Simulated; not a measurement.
# GaP (F-43m): Pb in place of Ga, part 2 of 2

What happens around Pb in place of Ga in GaP (F-43m)? The defect sits in a supercell of 32 host atoms, whose cell is held, in several charge states.

DFT PBEsol, scalar-relativistic, plane waves, PAW. Earlier steps stand in the parts before.

**5. Charge 0, atoms relaxed**

Input file input.yaml:

```yaml
crystal:
  lattice:
    - [-5.4384489115, 5.4384489115, -5.4384489115]
    - [-5.4384489115, -5.4384489115, 5.4384489115]
    - [5.4384489115, 5.4384489115, 5.4384489115]
  atoms:
    - { symbol: Pb, position: [0.25, 0.25, 0.5], spin: 0.2 }
    - { symbol: Ga, position: [0.0, 0.5, 0.5] }
    - { symbol: Ga, position: [0.0, 0.25, 0.75] }
    - { symbol: Ga, position: [0.75, 0.75, 0.5] }
    - { symbol: Ga, position: [0.75, 0.5, 0.75] }
    - { symbol: Ga, position: [0.75, 0.25, 0.0] }
    - { symbol: Ga, position: [0.5, 0.0, 0.5] }
    - { symbol: Ga, position: [0.5, 0.75, 0.75] }
    - { symbol: Ga, position: [0.5, 0.5, 0.0] }
    - { symbol: Ga, position: [0.5, 0.25, 0.25] }
    - { symbol: Ga, position: [0.25, 0.0, 0.75] }
    - { symbol: Ga, position: [0.25, 0.75, 0.0] }
    - { symbol: Ga, position: [0.25, 0.5, 0.25] }
    - { symbol: Ga, position: [0.0, 0.0, 0.0] }
    - { symbol: Ga, position: [0.0, 0.75, 0.25] }
    - { symbol: Ga, position: [0.75, 0.0, 0.25] }
    - { symbol: P, position: [0.0, 0.0, 0.25], spin: 0.2 }
    - { symbol: P, position: [0.75, 0.25, 0.25] }
    - { symbol: P, position: [0.75, 0.0, 0.5] }
    - { symbol: P, position: [0.5, 0.5, 0.25] }
    - { symbol: P, position: [0.5, 0.25, 0.5], spin: 0.2 }
    - { symbol: P, position: [0.5, 0.0, 0.75] }
    - { symbol: P, position: [0.25, 0.75, 0.25] }
    - { symbol: P, position: [0.25, 0.5, 0.5], spin: 0.2 }
    - { symbol: P, position: [0.25, 0.25, 0.75], spin: 0.2 }
    - { symbol: P, position: [0.25, 0.0, 0.0] }
    - { symbol: P, position: [0.0, 0.75, 0.5] }
    - { symbol: P, position: [0.0, 0.5, 0.75] }
    - { symbol: P, position: [0.0, 0.25, 0.0] }
    - { symbol: P, position: [0.75, 0.75, 0.75] }
    - { symbol: P, position: [0.75, 0.5, 0.0] }
    - { symbol: P, position: [0.5, 0.75, 0.0] }
  host:
    lattice:
      - [0.0, 2.7192244558, 2.7192244558]
      - [2.7192244558, 0.0, 2.7192244558]
      - [2.7192244558, 2.7192244558, 0.0]
    atoms:
      - { symbol: Ga, position: [0.0, 0.0, 0.0] }
      - { symbol: P, position: [0.25, 0.25, 0.25] }
basis:
  ecutwfc: 420
  xc_grid: 2
kpoints:
  mp_grid: { grid: [2, 2, 2], shift: [0.5, 0.5, 0.5] }
hamiltonian:
  xc: pbesol
scf:
  occupations: { method: gaussian, width: 0.02 }
  lower_state_search: "off"
output:
  forces: true
  stress: false
  eigenvalues: true
  populations: true
  charged_corrections:
    defect_position: [0.25, 0.25, 0.5]
    epsilon: [[12.621, 0.0, 0.0], [0.0, 12.621, 0.0], [0.0, 0.0, 12.621]]
magnetization:
  spin_polarized: true
relax:
  adjacent_minimum: "off"
  f_tol: 0.03
  max_steps: 40
```

Launch:

```sh
$ dft run input.yaml --threads 8 --pin off --max-ram 16384MiB --backend cpu --events-out ev --progress --plain --runs-dir out
```

The program printed (excerpt; [...] marks lines left out):

```text
Warning: RAYON_NUM_THREADS=8 ignored (pool sized by the plan → 8); use --threads N
[...]
Pseudopotentials: kind: paw
Pseudopotential: Pb, paw, valence charge 14, recommended cutoff 420 eV (normal), Pb.paw
Pseudopotential: Ga, paw, valence charge 13, recommended cutoff 420 eV (normal), Ga.paw
Pseudopotential: P, paw, valence charge 5, recommended cutoff 420 eV (normal), P.paw
Functional definition: PBEsol
[...]
Crystal: 32 atoms, lattice volume = 643.406 Å³
Basis set: ecut = 420 eV, 12623 PW (Γ), exchange–correlation on 128×128×128 points (8 copies of the dense FFT grid, shifted against one another)
Bands: 177, of which v1, the nominal top of the filled ones, is band 145 counted from 1 (144 counted from 0)
Symmetry: 24 space group operations
Space group: I-43m (ITA 217), of the structure as read, at distance tolerance 8.6e-5 Å
[...]
spin=Collinear: Resta preconditioning applied to the charge; magnetization (m = ρ↑ − ρ↓) channel mixes plain (no charge-response kernel on spin).
[...]
spin-set hold released at iteration 7 (site moments contracting): the magnetisation degrees of freedom join the quasi-Newton model from the next iteration; the mixer history was flushed
[...]
relax step   1: F+E_penalty+E_count = -79752.77550772 eV  Δ(F+E_penalty+E_count) = +0.000e0 eV  max|allowed force component| = 1.690e0 eV/Å  Δτ_max = 0.0000 Å  (13 SCF iters, dr2 threshold 2.25e-5 eV, accepted)
[...]
Starting moments: Σ|m| = 1 μB on 5 of 32 sites; this step starts from the density that it was given
[...]
spin=Collinear: Resta preconditioning applied to the charge; magnetization (m = ρ↑ − ρ↓) channel mixes plain (no charge-response kernel on spin).
[...]
SCF iter   7: F=-79754.033309 eV  HF=-79754.033304 eV  |F-HF|=4.85e-6  |Δ(HF+E_count)|=   1.26e-5  Δρ=2.93e-5 (↑2.12e-5 ↓2.93e-5)  dr2=2.38e-6  dr2_m=3.56e-6  M=0.555 μB ∫|m|=0.571 μB  β_m=0.88  ethr=4.32e-9  ⟨swp⟩=4.5  Hψ=2498  notcnv=0
[...]
```

**6. The output, continued: Pb_Ga, charge +0, atoms relaxed at the host's cell**

Output, continued (excerpt; [...] marks lines left out):

```text
SCF iter   8: F=-79754.033324 eV  HF=-79754.033323 eV  |F-HF|=1.47e-6  |Δ(HF+E_count)|=   1.83e-5  Δρ=1.64e-5 (↑1.27e-5 ↓1.64e-5)  dr2=9.02e-7  dr2_m=1.14e-6  M=0.576 μB ∫|m|=0.593 μB  β_m=0.94  ethr=8.24e-10  ⟨swp⟩=4.5  Hψ=2701  notcnv=0
[...]
relax step   2: F+E_penalty+E_count = -79754.03333080 eV  Δ(F+E_penalty+E_count) = -1.258e0 eV  max|allowed force component| = 3.251e-1 eV/Å  Δτ_max = 0.1951 Å  (9 SCF iters, dr2 threshold 1.00e-4 eV, accepted)
[...]
relax step   3: F+E_penalty+E_count = -79754.11458777 eV  Δ(F+E_penalty+E_count) = -8.126e-2 eV  max|allowed force component| = 5.389e-2 eV/Å  Δτ_max = 0.0597 Å  (6 SCF iters, dr2 threshold 6.61e-6 eV, accepted)
[...]
relax step   4: F+E_penalty+E_count = -79754.11984717 eV  Δ(F+E_penalty+E_count) = -5.259e-3 eV  max|allowed force component| = 5.866e-3 eV/Å  Δτ_max = 0.0075 Å  (7 SCF iters, accepted)
SCF converged after 7 iterations
Magnetization: 0.4995 μB (144.7497 up, 144.2503 down)
Absolute magnetization: 0.5100 μB (∫|ρ↑−ρ↓|, with the PAW one-centre terms)
Spin contamination: 0.0003 ħ² per cell (⟨S²⟩ above its minimum at these occupations)
[...]
Free energy (F): -79754.119847 eV
[...]
E sigma→0 (E₀):  -79754.117911 eV
Entropy (-TS):   -0.003871 eV (-0.121 meV/atom)
Fermi energy:    8.583759 eV
[...]
--- Forces (eV/Å), atoms counted from 1 ---
  atom   1  Pb     0.00000000     0.00000000     0.00000000
  atom   2  Ga     0.00256426     0.00292273    -0.00292273
  atom   3  Ga    -0.00292273    -0.00256426    -0.00292273
  atom   4  Ga     0.00000000    -0.00000000    -0.00000000
  atom   5  Ga     0.00292273    -0.00292273     0.00256426
  atom   6  Ga     0.00000000     0.00000000     0.00000000
  atom   7  Ga     0.00256426    -0.00292273     0.00292273
  atom   8  Ga     0.00292273     0.00256426    -0.00292273
[...]
--- Band table (eV) ---
[...]
```

**7. The output, continued: Pb_Ga, charge +0, atoms relaxed at the host's cell**

The log, continued (excerpt; [...] marks lines left out):

```text
[...]
--- Relaxed structure (4 steps of the walk, 4 accepted, 0 SCFs on fresh bases) ---
  F+E_penalty+E_count = -79754.11984717 eV   max|allowed force component| = 5.866e-3 eV/Å
  atoms:
    - { symbol: Pb, position: [0.25, 0.25, 0.5] }
    - { symbol: Ga, position: [-0.0043525052215089, 0.5032444182981172, 0.49999999999999994] }
    - { symbol: Ga, position: [-0.004352505221508873, 0.25, 0.7532444182981172] }
    - { symbol: Ga, position: [0.75, 0.75, 0.5] }
    - { symbol: Ga, position: [0.757596923519626, 0.5043525052215089, 0.7543525052215089] }
    - { symbol: Ga, position: [0.75, 0.25, 0.0] }
    - { symbol: Ga, position: [0.5032444182981172, -0.004352505221508901, 0.49999999999999994] }
    - { symbol: Ga, position: [0.5043525052215089, 0.757596923519626, 0.7543525052215089] }
    - { symbol: Ga, position: [0.5043525052215089, 0.5043525052215089, 0.007596923519626106] }
[...]
     4     Ga     12.9869     0.0072
     5     Ga     13.0036     0.0158
     6     Ga     12.9869     0.0072
     7     Ga     12.9869     0.0072
     8     Ga     12.9869     0.0072
     9     Ga     12.9869     0.0072
    10     Ga     12.9869     0.0072
    11     Ga     13.0036     0.0158
    12     Ga     12.9869     0.0072
    13     Ga     12.9869     0.0072
    14     Ga     12.9869     0.0072
    15     Ga     12.9869     0.0072
    16      P      5.0164     0.0513
    17      P      4.9648     0.0053
    18      P      4.9648     0.0053
    19      P      4.9648     0.0053
    20      P      5.0164     0.0513
    21      P      4.9648     0.0053
    22      P      4.9648     0.0053
    23      P      5.0164     0.0513
    24      P      5.0164     0.0513
    25      P      4.9648     0.0053
    26      P      4.9648     0.0053
    27      P      4.9648     0.0053
    28      P      4.9648     0.0053
    29      P      4.9648     0.0053
    30      P      4.9648     0.0053
    31      P      4.9648     0.0053
  spilling = 0.003072 (of n_electrons = 289.000000)
```

Run time: 54 s. Hardware: 8 threads of AMD EPYC 7B13 (Zen 3), shared host; peak memory 2.5 GiB.

Relaxation path:

| step | energy from step 1 (eV/cell) | largest force component (eV/Å) |
| --- | --- | --- |
| 1 | 0.0000 | 1.6899 |
| 2 | -1.2578 | 0.3251 |
| 3 | -1.3391 | 0.0539 |
| 4 | -1.3443 | 0.0059 |

Step 1 is the start.

The largest move, 0.26 Å, is shared by several atoms, P24 among them.

It ends with free energy -79754.120 eV, no gap on the mesh, cell moment 0.50 μB.

**8. Charge +1, atoms relaxed**

Input file input.yaml:

```yaml
crystal:
  lattice:
    - [-5.4384489115, 5.4384489115, -5.4384489115]
    - [-5.4384489115, -5.4384489115, 5.4384489115]
    - [5.4384489115, 5.4384489115, 5.4384489115]
  atoms:
    - { symbol: Pb, position: [0.25, 0.25, 0.5] }
    - { symbol: Ga, position: [-0.0043525052, 0.5032444183, 0.5] }
    - { symbol: Ga, position: [-0.0043525052, 0.25, 0.7532444183] }
    - { symbol: Ga, position: [0.75, 0.75, 0.5] }
    - { symbol: Ga, position: [0.7575969235, 0.5043525052, 0.7543525052] }
    - { symbol: Ga, position: [0.75, 0.25, 0.0] }
    - { symbol: Ga, position: [0.5032444183, -0.0043525052, 0.5] }
    - { symbol: Ga, position: [0.5043525052, 0.7575969235, 0.7543525052] }
    - { symbol: Ga, position: [0.5043525052, 0.5043525052, 0.0075969235] }
    - { symbol: Ga, position: [0.5032444183, 0.25, 0.2456474948] }
    - { symbol: Ga, position: [0.25, -0.0043525052, 0.7532444183] }
    - { symbol: Ga, position: [0.25, 0.75, 0.0] }
    - { symbol: Ga, position: [0.25, 0.5032444183, 0.2456474948] }
    - { symbol: Ga, position: [-0.0032444183, -0.0032444183, -0.0075969235] }
    - { symbol: Ga, position: [-0.0032444183, 0.7424030765, 0.2467555817] }
    - { symbol: Ga, position: [0.7424030765, -0.0032444183, 0.2467555817] }
    - { symbol: P, position: [-0.0278409126, -0.0278409126, 0.2221590874] }
    - { symbol: P, position: [0.7521614084, 0.25, 0.2484051393] }
    - { symbol: P, position: [0.7521614084, -0.0015948607, 0.5] }
    - { symbol: P, position: [0.5015948607, 0.5015948607, 0.2537562691] }
    - { symbol: P, position: [0.5278409126, 0.25, 0.5] }
    - { symbol: P, position: [0.5015948607, 0.0037562691, 0.7515948607] }
    - { symbol: P, position: [0.25, 0.7521614084, 0.2484051393] }
    - { symbol: P, position: [0.25, 0.5278409126, 0.5] }
    - { symbol: P, position: [0.25, 0.25, 0.7778409126] }
    - { symbol: P, position: [0.25, -0.0015948607, 0.0021614084] }
    - { symbol: P, position: [-0.0015948607, 0.7521614084, 0.5] }
    - { symbol: P, position: [0.0037562691, 0.5015948607, 0.7515948607] }
    - { symbol: P, position: [-0.0015948607, 0.25, 0.0021614084] }
    - { symbol: P, position: [0.7478385916, 0.7478385916, 0.7462437309] }
    - { symbol: P, position: [0.7478385916, 0.4962437309, -0.0021614084] }
    - { symbol: P, position: [0.4962437309, 0.7478385916, -0.0021614084] }
  host:
    lattice:
      - [0.0, 2.7192244558, 2.7192244558]
      - [2.7192244558, 0.0, 2.7192244558]
      - [2.7192244558, 2.7192244558, 0.0]
    atoms:
      - { symbol: Ga, position: [0.0, 0.0, 0.0] }
      - { symbol: P, position: [0.25, 0.25, 0.25] }
total_charge: 1
basis:
  ecutwfc: 420
  xc_grid: 2
kpoints:
  mp_grid: { grid: [2, 2, 2], shift: [0.5, 0.5, 0.5] }
hamiltonian:
  xc: pbesol
scf:
  occupations: { method: gaussian, width: 0.02 }
output:
  forces: true
  stress: false
  eigenvalues: true
  charged_corrections:
    defect_position: [0.25, 0.25, 0.5]
    epsilon: [[12.621, 0.0, 0.0], [0.0, 12.621, 0.0], [0.0, 0.0, 12.621]]
  write_density: true
  write_potential: true
  elf: true
  volumetric_format: npy
relax:
  adjacent_minimum: "off"
  f_tol: 0.03
  max_steps: 40
```

Launch:

```sh
$ dft run input.yaml --threads 8 --pin off --max-ram 16384MiB --backend cpu --events-out ev --progress --plain --runs-dir out
```

The program printed (excerpt; [...] marks lines left out):

```text
Warning: RAYON_NUM_THREADS=8 ignored (pool sized by the plan → 8); use --threads N
[...]
Pseudopotentials: kind: paw
Pseudopotential: Pb, paw, valence charge 14, recommended cutoff 420 eV (normal), Pb.paw
Pseudopotential: Ga, paw, valence charge 13, recommended cutoff 420 eV (normal), Ga.paw
Pseudopotential: P, paw, valence charge 5, recommended cutoff 420 eV (normal), P.paw
Functional definition: PBEsol
[...]
Crystal: 32 atoms, lattice volume = 643.406 Å³
Basis set: ecut = 420 eV, 12623 PW (Γ), exchange–correlation on 128×128×128 points (8 copies of the dense FFT grid, shifted against one another)
Bands: 176, of which v1, the nominal top of the filled ones, is band 144 counted from 1 (143 counted from 0)
Symmetry: 24 space group operations
Space group: I-43m (ITA 217), of the structure as read, at distance tolerance 8.6e-5 Å
k-points: 2 of 8 (time reversal used)
[...]
relax step   2: F+E_penalty+E_count = -79762.67030154 eV  Δ(F+E_penalty+E_count) = -7.779e-2 eV  max|allowed force component| = 1.196e-1 eV/Å  Δτ_max = 0.0834 Å  (5 SCF iters, dr2 threshold 8.47e-6 eV, accepted)
[...]
relax step   3: F+E_penalty+E_count = -79762.68469963 eV  Δ(F+E_penalty+E_count) = -1.440e-2 eV  max|allowed force component| = 1.757e-2 eV/Å  Δτ_max = 0.0209 Å  (6 SCF iters, accepted)
SCF converged after 6 iterations
Free energy (F): -79762.684700 eV
[...]
E sigma→0 (E₀):  -79762.684700 eV
Fermi energy:    7.614269 eV
[...]
--- Forces (eV/Å), atoms counted from 1 ---
  atom   1  Pb     0.00000000    -0.00000000     0.00000000
  atom   2  Ga     0.01757263    -0.00960416     0.00960416
  atom   3  Ga     0.00960416    -0.01757263     0.00960416
  atom   4  Ga     0.00000000     0.00000000     0.00000000
  atom   5  Ga    -0.00960416     0.00960416     0.01757263
  atom   6  Ga     0.00000000    -0.00000000    -0.00000000
  atom   7  Ga     0.01757263     0.00960416    -0.00960416
  atom   8  Ga    -0.00960416     0.01757263     0.00960416
[...]
```

**9. The log goes on: Pb_Ga, charge +1, atoms relaxed at the host's cell**

The log, continued (excerpt; [...] marks lines left out):

```text
  atom  20  P      0.00783443     0.00029472     0.00029472
  atom  21  P      0.00079490    -0.00079490     0.00079490
  atom  22  P     -0.00029472    -0.00783443     0.00029472
  atom  23  P     -0.00029472    -0.00029472     0.00783443
  atom  24  P      0.00079490     0.00079490    -0.00079490
  atom  25  P     -0.00079490    -0.00079490    -0.00079490
  atom  26  P      0.00029472     0.00029472     0.00783443
  atom  27  P     -0.00783443    -0.00029472     0.00029472
[...]
--- Charged-cell corrections in eV (Makov–Payne, q = +1.000 e, ε = 12.621) ---
  F (periodic)     = -79762.684700  (uncorrected; the corrections below are reported, never added to it)
[...]
  F Makov-Payne    = -79762.493832  (F + E_corr1; no measured alignment; for a localised charge, not one spread in a band: unchecked)
[...]
    - { symbol: P, position: [0.5011829795816107, 0.0024748563266503987, 0.7511829795816107] }
    - { symbol: P, position: [0.24999999999999997, 0.7512918767450396, 0.24881702041838924] }
    - { symbol: P, position: [0.24999999999999994, 0.5212072094235959, 0.49999999999999994] }
    - { symbol: P, position: [0.25, 0.25, 0.7712072094235959] }
    - { symbol: P, position: [0.24999999999999997, -0.0011829795816107047, 0.0012918767450397217] }
    - { symbol: P, position: [-0.0011829795816107047, 0.7512918767450396, 0.5] }
    - { symbol: P, position: [0.0024748563266503987, 0.5011829795816107, 0.7511829795816107] }
    - { symbol: P, position: [-0.0011829795816107047, 0.24999999999999997, 0.0012918767450397217] }
    - { symbol: P, position: [0.7487081232549604, 0.7487081232549604, 0.7475251436733497] }
    - { symbol: P, position: [0.7487081232549603, 0.49752514367334966, -0.0012918767450397217] }
    - { symbol: P, position: [0.49752514367334966, 0.7487081232549603, -0.0012918767450397217] }
```

Wall time 20 s (8 threads of AMD EPYC 7B13 (Zen 3), shared host); peak memory 1.6 GiB.

Step by step:

| step | energy from step 1 (eV/cell) | largest force component (eV/Å) |
| --- | --- | --- |
| 1 | 0.0000 | 0.3682 |
| 2 | -0.0778 | 0.1196 |
| 3 | -0.0922 | 0.0176 |

Step 1 is the start.

The largest move, 0.06 Å, is shared by several atoms, P25 among them.

Result: free energy -79762.685 eV, gap on the mesh 1.85 eV.

Density in a lattice plane of the grid's cell (edges 9.42 and 9.42 Å, at 0.250 of the third edge), which holds Pb and Ga and P.

Ten even steps from '0' (0.00 e/Å³) to '9' (52.34 e/Å³):
```
000000000000000000100000
000000000000000000000000
000000000000000000000000
100000000000000000000000
910000000000000000000002
100000000000000000000000
000000000000000000000000
000000000000000000000000
000000000000000000000000
000001210000000000000000
000000000000000000000000
000000000000000000000000
000000000000000000000000
000000000000000000000000
000000000001920000000000
000000000001100000000000
000000000000000000000000
000000000000000000000000
000000000000000000100000
000000000000000001910000
```
Columns run along the first of these edges and rows up along the second, over one cell in 24 and 20 even steps from the bottom left corner. Atoms in the plane (fractional): Pb at (0.25, 0.50), Ga at (0.99, 0.75), Ga at (0.75, 0.00), Ga at (0.50, 0.24), P at (0.75, 0.25), P at (0.52, 0.50), P at (0.25, 0.77), P at (1.00, 0.00).

ELF in the same plane.

Values, 12 rows by 12 columns:
```
0.91 0.64 0.10 0.37 0.50 0.18 0.02 0.17 0.25 0.25 0.49 0.79
0.25 0.25 0.79 0.41 0.79 0.34 0.02 0.09 0.17 0.10 0.14 0.47
0.42 0.30 0.92 0.00 0.70 0.16 0.01 0.02 0.02 0.01 0.12 0.22
0.26 0.45 0.75 0.83 0.46 0.09 0.16 0.34 0.18 0.02 0.18 0.26
0.10 0.10 0.33 0.32 0.37 0.46 0.70 0.79 0.50 0.03 0.08 0.17
0.01 0.20 0.37 0.00 0.32 0.83 0.00 0.41 0.37 0.01 0.02 0.02
0.02 0.22 0.37 0.37 0.33 0.75 0.92 0.79 0.10 0.18 0.33 0.14
0.02 0.09 0.22 0.20 0.10 0.45 0.30 0.25 0.64 0.68 0.79 0.36
0.01 0.02 0.02 0.01 0.10 0.26 0.42 0.25 0.91 0.02 0.68 0.23
0.23 0.36 0.14 0.02 0.17 0.26 0.22 0.47 0.79 0.92 0.70 0.09
0.68 0.79 0.33 0.02 0.08 0.18 0.12 0.14 0.49 0.27 0.25 0.70
0.02 0.68 0.18 0.01 0.03 0.02 0.01 0.10 0.25 0.49 0.27 0.92
```
Columns run along the first of these edges and rows up along the second, over one cell in 12 and 12 even steps from the bottom left corner. Atoms in the plane (fractional): Pb at (0.25, 0.50), Ga at (0.99, 0.75), Ga at (0.75, 0.00), Ga at (0.50, 0.24), P at (0.75, 0.25), P at (0.52, 0.50), P at (0.25, 0.77), P at (1.00, 0.00).

Both are smooth fields of the valence electrons: close to the nuclei they are not physical.

Outside the cores ELF peaks at 0.92 on the P–Ga line, 0.8 Å from P; 0.92 in the shell around P, 0.7 Å from P.

**10. How the shell moved**

| state | neighbours of the first change (round the atom where it ends) | largest move from the ideal sites (Å) | cell moment (μB) | gap on the mesh (eV) |
| --- | --- | --- | --- | --- |
| ideal sites | 4 P at 2.35 Å |  | 0.00 |  |
| charge 0 | 4 P at 2.62 Å | 0.26 | 0.50 | none |
| charge +1 | 4 P at 2.56 Å | 0.20 | 0.00 | 1.85 |

**11. Charge states against the Fermi level**

dft place-levels adds the point-charge and alignment terms and sets the Fermi level at the host's valence top:

| charge | point-charge term (eV) | alignment (eV) | energy over the neutral state (eV) |
| --- | --- | --- | --- |
| +1 | 0.19 | 0.30 | -1.00 |
| 0 | 0.00 | 0.00 | 0.00 |

| Fermi level (eV) | lowest charge |
| --- | --- |
| 0.00 | +1 |
| 0.18 | +1 |
| 0.36 | +1 |
| 0.54 | +1 |
| 0.73 | +1 |
| 0.91 | +1 |
| 1.09 | 0 |
| 1.27 | 0 |
| 1.45 | 0 |

**12. Outcome**

This closing draws on all 2 parts.

| quantity | value |
| --- | --- |
| formation energy, neutral | 2.51 eV |
| largest move, neutral | 0.26 Å |
| host gap | 1.45 eV |
| transition levels over the valence top | (+1/0) 1.00 eV |

What this shows: With atoms taken from and given to the elements' standard states, the neutral defect costs 2.51 eV; that is one limit of the chemical potentials, and it holds no correction for gases. In the neutral cell the 4 nearest neighbours move out by 0.26 Å on average. With charge the mean shift is +0.20 Å at +1. Of the charges run, across the gap the lowest goes +1 → 0. The program doubts the potential alignment. The levels are placed in the host's semilocal Kohn-Sham gap. A cell of 32 atoms is small: the defect feels its images, and no test of size was made. Spin–orbit coupling is left out.

A log calls its force constants unconverged on the k mesh, so modes and the static dielectric constant formed from them are rough. In a charged cell the pressure and stress hold a term of the neutralising background, so they aren't those of the solid.
